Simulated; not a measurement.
Theory: DFT, PBE, all-electron PAW with datasets made for the crystal, scalar-relativistic.

Each compound is held at the geometry listed; prototypes and MP cells needn't be known phases (conventional cell, sites, settings):

BaAlGeH: P3m1, a = 4.34 Å, b = 4.34 Å, c = 5.22 Å, α = 90.00°, β = 90.00°, γ = 120.00°; Ba 1a (0.000 0.000 0.000), Al 1c (0.667 0.333 0.539), Ge 1b (0.333 0.667 0.455), H 1c (0.667 0.333 0.870); COD 4302558, measured; 6×6×5 k mesh, smearing 0.03 eV, no spin
BaO2: I4/mmm, a = 3.80 Å, b = 3.80 Å, c = 6.78 Å, α = 90.00°, β = 90.00°, γ = 90.00°; Ba 2a (0.000 0.000 0.000), O 4e (0.000 0.000 0.391); COD 2001842, reported; 10×10×10 k mesh, smearing 0.01 eV, no spin
BaGaSnH: P3m1, a = 4.59 Å, b = 4.59 Å, c = 5.43 Å, α = 90.00°, β = 90.00°, γ = 120.00°; Ba 1b (0.333 0.667 0.000), Ga 1a (0.000 0.000 0.588), Sn 1c (0.667 0.333 0.459), H 1a (0.000 0.000 0.909); COD 4124025, reported; 6×6×5 k mesh, smearing 0.02 eV, no spin
BaGaGeH: P3m1, a = 4.38 Å, b = 4.38 Å, c = 5.27 Å, α = 90.00°, β = 90.00°, γ = 120.00°; Ba 1b (0.333 0.667 0.000), Ga 1a (0.000 0.000 0.551), Ge 1c (0.667 0.333 0.446), H 1a (0.000 0.000 0.883); COD 4124024, reported; 8×8×6 k mesh, smearing 0.02 eV, no spin

Small gradients in metals are mesh-sensitive.

No spin–orbit coupling, which matters for the heavy atoms here.

(1) Order by Vzz at Ba, lowest value first.
A. BaGaGeH (P3m1)
B. BaO2 (I4/mmm)
C. BaGaSnH (P3m1)
D. BaAlGeH (P3m1)

Results:

(1) B (-2.06×10²¹ V/m²), D (3.74×10²¹ V/m²), A (4.72×10²¹ V/m²), C (5.15×10²¹ V/m²).

Run times: 4 timed runs behind this (inputs of 3 to 4 atoms) needed 52 to 93 s of wall time each, on one thread of Arm Neoverse V1 (where recorded). Launch command of the longest: `dft run input.yaml --threads 1 --pin off --max-ram 4096MiB --backend cpu --events-out ev --progress --plain --runs-dir out`. Some hosts were shared with other jobs. The program was a development build.
